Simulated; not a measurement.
**How far is PAW off for LaMg?**

```
La Mg
1.0
     3.97752    0.00000    0.00000
     0.00000    3.97752    0.00000
     0.00000    0.00000    3.97752
La Mg
1 1
Direct
  0.50000 0.50000 0.51257
  0.00000 0.00000 0.00000
```

Atoms are numbered in the order listed.

The cell is the one relaxed in the Materials Project (mp-1104), not relaxed further here; entries there can be hypothetical. The listed cell was then made from it by scaling, straining or moving an atom.

No spin–orbit coupling, which matters for the heavy atoms here.

Levels of theory: DFT, PBEsol, PAW with the program's default frozen-core files, scalar-relativistic; DFT, PBEsol, all-electron PAW with datasets made for the crystal, scalar-relativistic; DFT, PBEsol, all-electron LAPW, scalar-relativistic.

For PAW: a Γ-centred 8×8×8 k mesh, Fermi–Dirac smearing of 0.08 eV, cutoff 420 eV, no spin polarisation; the PAW files were made with PBE, and the program remakes their frozen cores for this functional. The crystal-made all-electron datasets (AE datasets) take a cutoff of 240 eV at this cell. LAPW targets a basis error of 0.25 meV/atom. The runs share mesh, smearing and spin set-up. Plane-wave (PAW) pressures include the program's estimate of the Pulay term.

Stress and pressure are positive in compression.

The change that made this cell: atom 1 (La) moved by (0.0000, 0.0000, 0.0500) Å.

| quantity | PAW | AE datasets | LAPW |
| --- | --- | --- | --- |
| pressure (GPa) | -1.60 | -1.59 | -1.59 |
| force on La1, z (eV/Å) | -0.135 | -0.135 | -0.135 |
| force on Mg2, z (eV/Å) | 0.135 | 0.135 | 0.136 |

PAW's pressure differs from the LAPW value by about 0.01 GPa or less.

Cost: 3 timed runs behind this (inputs of 2 atoms) took 9.2 to 28 s of wall time each, on one thread (processor not recorded). The program was a development build.
